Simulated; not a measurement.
Set up this calculation, as the native input.

```
Task                : relaxation of cell and atoms
Functional          : PBE
Dispersion          : D3(BJ)
Potentials or basis : built-in PAW
Cutoff              : 420 eV (not typed: the program's choice for these potentials)
k mesh              : 6 × 6 × 3
Occupations         : fermi-dirac, width 0.05 eV
Spin                : no spin polarisation
```

Crystal: CaSb2.

```
Sb Ca
1.0
     4.69673    0.00000    0.00000
     0.00000    4.27080    0.00000
    -2.02930    0.00000    8.76930
Sb Ca
4 2
Direct
  0.95001 0.75000 0.38303
  0.04999 0.25000 0.61697
  0.19961 0.75000 0.98053
  0.80039 0.25000 0.01947
  0.59071 0.75000 0.71222
  0.40929 0.25000 0.28778
```

The cell is a database's computed one.

The input as run:

input.yaml

```yaml
crystal:
  lattice:
    - [4.6967320623, 0.0, 0.0]
    - [0.0, 4.27080391, 0.0]
    - [-2.0292980619, 0.0, 8.7693030101]
  atoms:
    - { symbol: Sb, position: [0.9500104, 0.75, 0.38302829] }
    - { symbol: Sb, position: [0.0499896, 0.25, 0.61697171] }
    - { symbol: Sb, position: [0.19960833, 0.75, 0.98052686] }
    - { symbol: Sb, position: [0.80039167, 0.25, 0.01947314] }
    - { symbol: Ca, position: [0.59071235, 0.75, 0.71221754] }
    - { symbol: Ca, position: [0.40928765, 0.25, 0.28778246] }
hamiltonian:
  xc: pbe
  pseudopotentials: { kind: paw }
  dispersion: d3bj
kpoints:
  mp_grid: { grid: [6, 6, 3] }
scf:
  occupations: { method: fermi_dirac, width: 0.05 }
output:
  forces: true
  stress: true
relax:
  f_tol: 0.01
  max_steps: 40
  cell: { stress_tol: 0.05 }
```

Potentials or basis: built-in PAW.

Launch:

```bash
$ dft run input.yaml --threads 2 --pin off --max-ram 5632MiB --backend cpu --events-out ev --progress --plain --runs-dir out
```

Results of the run:

```json
{"Relaxed volume": "26.98 Å³/atom", "Relaxed cell": "a = 4.538 Å, b = 4.280 Å, c = 8.637 Å, α = 90.00°, β = 105.21°, γ = 90.00°", "Space group after relaxing (to 0.05 Å)": "Cmcm (No. 63)", "Energy gained by relaxing": "29.2 meV/atom", "Ionic steps": "7", "Pressure after relaxing": "0.0 GPa", "Largest force after relaxing": "0.009 eV/Å"}
```

Caveat: the plane-wave basis is chosen anew once the cell has moved, so the energies of steps on either side of that aren't comparable.

It took 21 s on 2 threads of AMD EPYC 9R45 96-Core Processor (Zen 5), on a shared host, peak memory 0.66 GiB.
